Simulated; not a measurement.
Space group I4/mmm (No. 139). a = 3.829 Å, b = 3.829 Å, c = 8.503 Å, α = 90.00°, β = 90.00°, γ = 90.00°
```tsv
atom	site	symmetry	x	y	z
Ta	2b	4/mmm	0.5000	0.5000	0.0000
Al	2a	4/mmm	0.0000	0.0000	0.0000
Al	4d	-4m2	0.0000	0.5000	0.2500
```

Equation of state of this TaAl$_{3}$ structure (not necessarily the ground state), with shape and atoms relaxed at each volume where symmetry leaves them free. It has no gap at any of these volumes. All numbers below come from DFT PBEsol, scalar-relativistic, plane waves, PAW.

Cutoff 420 eV; k points 16×16×16 on the computed 4-atom cell (Γ-centred); Gaussian smearing, width 0.10 eV; no spin polarisation.

```
V (Å³/atom) E − E(largest V) (meV/atom) P (GPa)
     13.714                        61.97    22.85
     14.181                         5.91    15.77
     14.649                       -30.98     9.69
     15.116                       -51.40     4.46
     15.584                       -57.68    -0.03
     16.052                       -51.80    -3.89
     16.519                       -35.48    -7.20
     17.142                         0.00   -10.88
```

**Question.** Fit a third-order Birch–Murnaghan equation to E(V).

**Answer.** V0 = 15.58 Å³/atom, B0 = 139 GPa, B0' = 4.0.

Spin-orbit coupling is left out, which matters for the bands of heavy elements.

Wall-clock times with 4 atoms in the input, where recorded: PBEsol fixed-volume relaxation (7 runs), 41 s to 1.8 min each; PBEsol cell relaxation, 95 s. They ran on one thread of Arm Neoverse V1. The times give a sense of scale, and aren't a controlled comparison. The hosts were shared, so the times are rough. The program was a development build.
